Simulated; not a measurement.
## AuTe2

Computed with an electronic-structure code (plane waves, PAW, 420 eV cutoff): PBE with spin–orbit coupling, two-component spinors, 10×10×8 k-mesh, Gaussian smearing of 0.05 eV. The datasets are the program's generated set soft_2.

```xyz
3
Lattice="3.6543 -2.1148 0.0054 3.6543 2.1148 0.0054 0.0041 0.0000 5.1887" Properties=species:S:1:pos:R:3 pbc="T T T"
Te    4.8947    0.0000    3.7031
Te    2.4181    0.0000    1.4965
Au    0.0000    0.0000    0.0000
```

The chain of runs began from a cell as deposited in COD, expanded in volume. The relaxation kept the space group but changed the cell's proportions, one axis by 4 % at equal volume, so the results may not describe the measured structure. At a tolerance of 0.15 Å the relaxed cell reads as P-3m1. The database's entry of this formula in the relaxed cell's space group, C2/m, has axes of 4.415 × 5.070 × 7.195 Å and 26.84 Å³/atom (1988), the relaxed one 4.230 × 5.189 × 7.309 Å and 26.73.

Problem. Which orbitals carry the states at the Fermi level, and how many states are there?

Solution. Within 0.1 eV of it: Te 5p 79 %, Au 5d 15 % (shares among the projected shells). The density of states at the Fermi level is about 1.4 states/eV per cell, averaged over 0.3 eV.

Density of states (tetrahedra, averaged over 0.5 eV; states/eV per cell of 3 atoms; energy in eV from the Fermi level; projections on Löwdin-orthogonalised atomic orbitals, summed over sites):

```
    E  total  Te 5p  Au 5d  Au 6s  Te 5s
-5.60    5.2    1.4    3.5    0.1    0.1
-5.10    3.2    1.1    1.7    0.2    0.1
-4.60    4.3    1.2    2.8    0.1    0.1
-4.10    3.9    0.8    2.9    0.1    0.1
-3.60    4.3    0.8    3.1    0.2    0.1
-3.10    2.3    1.2    0.9    0.1    0.1
-2.60    2.4    1.6    0.6    0.0    0.1
-2.10    2.4    1.8    0.4    0.0    0.1
-1.60    1.8    1.4    0.3    0.0    0.1
-1.10    1.7    1.3    0.2    0.0    0.1
-0.60    1.5    1.1    0.2    0.0    0.0
-0.10    1.7    1.3    0.2    0.0    0.1
 0.40    1.6    1.3    0.2    0.1    0.0
 0.90    1.7    1.4    0.2    0.1    0.0
 1.40    1.5    1.2    0.2    0.0    0.0
 1.90    0.8    0.7    0.1    0.0    0.0
 2.40    0.4    0.1    0.0    0.2    0.0
 2.90    0.9    0.4    0.0    0.4    0.0
 3.40    1.8    0.7    0.0    0.6    0.0
 3.90    0.9    0.3    0.0    0.3    0.0
 4.40    1.1    0.1    0.0    0.1    0.0
 4.90    1.9    0.1    0.0    0.0    0.0
```

The calculation's cell holds 51 valence electrons, an odd number. Without magnetic order each Kramers pair of bands takes two, so one stays part-filled and the crystal must be a metal.

The run behind this (3 atoms in its input, 3 SCF iterations) took 7.8 min of wall time on 4 threads of Arm Neoverse V1, with a peak memory of 4.5 GiB. The command was `dft run input.yaml --threads 4 --pin off --max-ram 7168MiB --backend cpu --events-out ev --progress --plain --runs-dir out`. The host was shared with other jobs. The program was a development build.
